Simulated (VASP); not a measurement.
Runs of VASP 6.6.1 on MgO2. Symmetry: Pa-3, No. 205, cubic system. Conventional cell: a = 4.829 Å, b = 4.829 Å, c = 4.829 Å, α = 90.00°, β = 90.00°, γ = 90.00°. Around Mg (site symmetry -3) lie 6 O at 2.07 Å. Around O (site symmetry 3) lie 1 O at 1.50 Å. The cell is a database's computed one.

```csv
task,cell,k mesh,cutoff (eV),smearing,gap on the mesh (eV),pressure (GPa),largest force (eV/Å)
relaxation of cell and atoms,relaxed,6 × 6 × 6,600,gaussian 0.02 eV,3.81,0.0,-
single point,"Pa-3, 9.38 Å³/atom",4 × 4 × 4,520,gaussian 0.1 eV,(a),(b),0.09
single point,"Pa-3, 9.77 Å³/atom",6 × 6 × 6,520,gaussian 0.02 eV,3.85,-0.3,0.16
electric field gradients,"Pa-3, 9.78 Å³/atom",6 × 6 × 6,520,gaussian 0.01 eV,3.84,-0.3,0.16
```

Alike in all rows: level PBE; potentials or basis VASP PAW PBE potentials, release 64 (Mg, O); no spin polarisation.

Task: Fill in the values left out.

Result: (a) 3.94; (b) 5.3.

A k mesh can miss the band edges.

Time and hardware: 4 timed runs behind this (inputs of 12 atoms) needed 45 s to 9.5 min of wall time each, on one MPI rank of Intel Xeon Platinum 8259CL (Skylake/Cascade Lake). The hosts were shared with other jobs, which can slow a run.
